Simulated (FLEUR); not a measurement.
# SrNbO3 (Pm-3m) in FLEUR: single point with PBEsol

Aim: the single point of SrNbO3 with PBEsol.

Program: FLEUR MaX-R8.1 (later development tree). These are calculated values, not measurements. Logs are shortened: lines on timing, memory, paths and dates and some standing lists are left out, and cuts for length are marked.

## 1. The crystal as given

The structure is cubic, space group Pm-3m (No. 221). The conventional cell has a = 4.070 Å, b = 4.070 Å, c = 4.070 Å, α = 90.00°, β = 90.00°, γ = 90.00°. Nb (site symmetry m-3m) is surrounded by 6 O at 2.03 Å. Sr (site symmetry m-3m) is surrounded by 12 O at 2.88 Å. Around O (site symmetry 4/mmm) lie 2 Nb at 2.03 Å.

The cell comes from a database or a generator and needn't be the stable form of this composition.

## 2. Single point, PBEsol

inp.xml reads:

```xml
<?xml version="1.0" encoding="UTF-8" standalone="no"?>
<fleurInput fleurInputVersion="0.39">
   <comment>
      SrNbO3                                                                                              
   </comment>
   <calculationSetup>
      <cutoffs Kmax="5.26" Gmax="16.3" GmaxXC="16.3" numbands="0"/>
      <scfLoop itmax="60" minDistance="0.00001" maxIterBroyd="15" imix="Anderson" alpha="0.05" precondParam="0.0" spinf="2.0" sdNocoIR="T"/>
      <coreElectrons ctail="T" frcor="F" kcrel="0" coretail_lmax="0"/>
      <xcFunctional name="PBEs" relativisticCorrections="F"/>
      <magnetism jspins="1"/>
      <soc l_soc="F" theta="0.0" phi="0.0" spav="F"/>
      <expertModes spex="0" secvar="F"/>
      <geometryOptimization l_f="T" forcealpha="1.0" forcemix="BFGS" epsdisp="0.0005" epsforce="0.0002"/>
      <ldaU l_linMix="F" mixParam="0.05" spinf="1.0"/>
   </calculationSetup>
   <cell>
      <bzIntegration valenceElectrons="41.0" mode="hist" fermiSmearingEnergy="0.00183747">
         <kPointListSelection listName="default-1"/>
         <!-- k-points included here -->
         <xi:include xmlns:xi="http://www.w3.org/2001/XInclude" href="kpts.xml"> </xi:include>
      </bzIntegration>
      <!-- symmetry operations included here -->
      <xi:include xmlns:xi="http://www.w3.org/2001/XInclude" href="sym.xml"> </xi:include>
      <bulkLattice scale="1.0">
         <bravaisMatrix>
            <row-1>    7.6905990522530070     0.0000000000000000     0.0000000000000000</row-1>
            <row-2>    0.0000000000000000     7.6905990522530070     0.0000000000000000</row-2>
            <row-3>    0.0000000000000000     0.0000000000000000     7.6905990522530070</row-3>
         </bravaisMatrix>
      </bulkLattice>
   </cell>
   <atomSpecies>
[... 31 lines left out ...]
      <species name="Oxygen (O)" element="O" atomicNumber="8">
         <mtSphere radius="1.37" gridPoints="463" logIncrement="0.023"/>
         <atomicCutoffs lmax="8" lnonsphr="8"/>
         <electronConfig flipSpins="F">
            <coreConfig>(1s1/2)</coreConfig>
            <valenceConfig>(2s1/2) (2p1/2) (2p3/2)</valenceConfig>
            <stateOccupation state="(2p1/2)" spinUp="0.666667" spinDown="0.666667"/>
            <stateOccupation state="(2p3/2)" spinUp="1.333333" spinDown="1.333333"/>
         </electronConfig>
         <energyParameters s="2" p="2" d="3" f="4"/>
         <lo type="SCLO" l="0" n="2" eDeriv="2"/>
         <lo type="SCLO" l="1" n="2" eDeriv="2"/>
         <lo type="SCLO" l="2" n="3" eDeriv="2"/>
      </species>
   </atomSpecies>
   <atomGroups>
      <atomGroup species="Niobium (Nb)">
         <relPos label="                   1">.0000000000 .0000000000 .0000000000</relPos>
         <force calculate="T" relaxXYZ="TTT"/>
      </atomGroup>
      <atomGroup species="Strontium (Sr)">
         <relPos label="                   2">1.000/2.000 1.000/2.000 1.000/2.000</relPos>
         <force calculate="T" relaxXYZ="TTT"/>
      </atomGroup>
      <atomGroup species="Oxygen (O)">
         <relPos label="                   3">1.000/2.000 .0000000000 .0000000000</relPos>
         <relPos label="                   4">.0000000000 .0000000000 1.000/2.000</relPos>
         <relPos label="                   5">.0000000000 1.000/2.000 .0000000000</relPos>
         <force calculate="T" relaxXYZ="TTT"/>
      </atomGroup>
   </atomGroups>
   <output dos="F" band="F" slice="F">
      <checks vchk="F" cdinf="F"/>
      <bandDOS minEnergy="-.5*Htr" maxEnergy="0.5*Htr" sigma="0.015" storeEVData="T"/>
      <vacuumDOS vacdos="F" integ="F" star="F" nstars="0" locx1="0.0" locy1="0.0" locx2="0.0" locy2="0.0" nstm="0" tworkf="0.0"/>
      <unfoldingBand unfoldBand="F" supercellX="1" supercellY="1" supercellZ="1"/>
      <plotting iplot="0" polar="F">
         <plot TwoD="T" vec1="  1.0  0.0  0.0" vec2="  0.0  1.0  0.0" vec3="  0.0  0.0  1.0" zero="  0.0  0.0  0.0" file="plot"/>
      </plotting>
      <chargeDensitySlicing numkpt="0" minEigenval="0.0" maxEigenval="0.0" nnne="0" pallst="F"/>
      <specialOutput eonly="F"/>
      <moessbauerParams electricFieldGradient="T" isomerShift="T" coreHyperfine="T" valenceHyperfine="T"/>
      <magneticCircularDichroism mcd="F" energyLo="-10.0" energyUp="0.0"/>
   </output>
  <!-- We include the file relax.xml here to enable relaxations (see documentation) -->
  <xi:include xmlns:xi="http://www.w3.org/2001/XInclude" href="relax.xml"> <xi:fallback/> </xi:include>
</fleurInput>
```

crystal.txt reads:

```
SrNbO3
&input cartesian=F /
4.0696897567  0.0000000000  0.0000000000
0.0000000000  4.0696897567  0.0000000000
0.0000000000  0.0000000000  4.0696897567
1.8897261246
1.0 1.0 1.0

5
41 0.0000000000  0.0000000000  0.0000000000
38 0.5000000000  0.5000000000  0.5000000000
8 0.5000000000  0.0000000000  0.0000000000
8 0.0000000000  0.0000000000  0.5000000000
8 0.0000000000  0.5000000000  0.0000000000

&kpt div1=7 div2=7 div3=7 gamma=T /
```

Potentials or basis: all-electron, FLAPW.

Launch:

```sh
$ inpgen -f crystal.txt -profile fastHighL
$ # inp.xml edited to the form shown
$ fleur_MPI
```

Standard output:

```text
Welcome to FLEUR        (www.flapw.de)
      MaX-Release 8.1          (www.max-centre.eu)

 ========== k-point set info ==========
 Selected k-point list: default-1
 k-point list type: mesh
 7 x 7 x 7
 Number of k points: 20

 ------------Calculation Setup---------------------------
 Number of MPI-tasks      :            1
 Number of PE/node        :            1
 Number of OMP-threads    :            1
 Most efficient MPI parallelization for:
           1           2           4           5          10          20
 Additional eigenvalue parallelization possible
 Number of basis functions:         1316
 Approximate size of matrices (H+S) per k-point:         0.026 GB
 --------------------------------------------------------
 Iteration:     1   Distance:      27.06196882 me/bohr^3
 Iteration:     2   Distance:      22.65860183 me/bohr^3
 Iteration:     3   Distance:       7.27265782 me/bohr^3
 Iteration:     4   Distance:       9.56193536 me/bohr^3
 Iteration:     5   Distance:       0.85794755 me/bohr^3
 Iteration:     6   Distance:       0.96617177 me/bohr^3
 Iteration:     7   Distance:       0.27241049 me/bohr^3
 Iteration:     8   Distance:       0.14992299 me/bohr^3
 Iteration:     9   Distance:       0.09400689 me/bohr^3
 Iteration:    10   Distance:       0.01931340 me/bohr^3
 Iteration:    11   Distance:       0.00418768 me/bohr^3
 Iteration:    12   Distance:       0.00354991 me/bohr^3
 Iteration:    13   Distance:       0.00055470 me/bohr^3
 Iteration:    14   Distance:       0.00012770 me/bohr^3
 Iteration:    15   Distance:       0.00006932 me/bohr^3
 Iteration:    16   Distance:       0.00006538 me/bohr^3
 Iteration:    17   Distance:       0.00003204 me/bohr^3
 Iteration:    18   Distance:       0.00001074 me/bohr^3
 Iteration:    19   Distance:       0.00000333 me/bohr^3

 ********************************************************************
 Run finished successfully
 Stop message:
   Structural relaxation: Done
 ********************************************************************
```

Wall time 7 min (1 thread of Arm Neoverse V1, shared host); peak memory 0.12 GiB.

What came out:

```yaml
Free_energy: -196511.9916 eV
Band_gap_on_the_k_mesh: none (metal or under the smearing width)
Valence_electrons_inside_the_program's_atomic_spheres: Nb 9.77; Sr 7.89; O 4.37 (radii Nb 2.12, Sr 2.57, O 1.37 bohr)
```

Core levels (eV from the Fermi level):
```csv
atom,levels
1 Nb,"1s1/2 -18786.0, 2s1/2 -2626.1, 2p1/2 -2410.3, 2p3/2 -2314.6, 3s1/2 -436.5, 3p1/2 -355.3, 3p3/2 -339.8, 3d3/2 -196.3, 3d5/2 -193.4"
2 Sr,"1s1/2 -15915.4, 2s1/2 -2150.8, 2p1/2 -1957.3, 2p3/2 -1889.0, 3s1/2 -328.5, 3p1/2 -258.2, 3p3/2 -247.8, 3d3/2 -124.4, 3d5/2 -122.5"
3 O,1s1/2 -505.5
4 O,1s1/2 -505.5
5 O,1s1/2 -505.5
```

Caveat: an odd number of electrons without spin polarisation forces a metal; a magnetic or distorted state may lie lower.
